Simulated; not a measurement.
Input and command of a calculation (plane waves; scalar-relativistic PAW potentials unless the input names others):

```yaml
crystal:
  lattice:
    - [4.3824584276, 0.0, 0.0]
    - [-2.1912292138, 3.7953203293, 0.0]
    - [0.0, 0.0, 5.5555727974]
  atoms:
    - { symbol: Pb, position: [0.3333333333, 0.6666666667, 0.25] }
    - { symbol: Pb, position: [0.6666666667, 0.3333333333, 0.75] }
    - { symbol: Pt, position: [0.0, 0.0, 0.5] }
    - { symbol: Pt, position: [0.0, 0.0, 0.0] }
basis:
  ecutwfc: 420
kpoints:
  mp_grid: { grid: [12, 12, 8] }
hamiltonian:
  xc: pbe
scf:
  occupations: { method: gaussian, width: 0.1 }
  max_iter: 1
output:
  forces: true
  eigenvalues: true
  stress: true
```

```bash
dft run input.yaml --threads 1 --pin off --max-ram 2560MiB --backend cpu --events-out ev --progress --plain --runs-dir out
```

Abridged log:
```
Basis set: ecut = 420 eV, 1825 PW (Γ), exchange–correlation on 60×60×80 points (8 copies of the dense FFT grid, shifted against one another)
Bands: 39, of which v1, the nominal top of the filled ones, is band 32 counted from 1 (31 counted from 0)
Symmetry: 24 space group operations
k-points: 95 of 1152
SCF iter   1: F=—  HF=-48859.744957 eV  |F-HF|=—  |Δ(HF+E_count)|=         —  Δρ=3.06e-3  dr2=5.07e-3  ethr=1.77e-3  ⟨swp⟩=5.7  Hψ=37156  notcnv=0
```

Problem. What is wrong with this input?

Solution. The fault is too few SCF iterations (scf.max_iter: not typed → 1, the first being the value of the sound run). Setting it back cures it. The log, from which this was withheld above, says: «Error: did not converge after 1 iterations: dr2 = 5.07e-3 (threshold 1.00e-7), under the density mixer `msr1`, which `scf.mixing.algorithm: auto` chose by the deck's other keys (type `scf.mixing.algorithm: msr1` to keep it); raise `scf.max_iter`, which need not help a stalled SCF, or adjust the mixing (`scf.mixing`) or, under a smearing, its width (`scf.occupations.width` …» The run stopped without converging. A reference run on usual settings, whose relaxation ended at this geometry, converged, and the end of its own relaxation has pressure 0.00 GPa, largest force 0.000 eV/Å, no gap on the mesh.

It took 8.2 s on 1 thread of Arm Neoverse V2, with other jobs on the host, peak memory 0.47 GiB.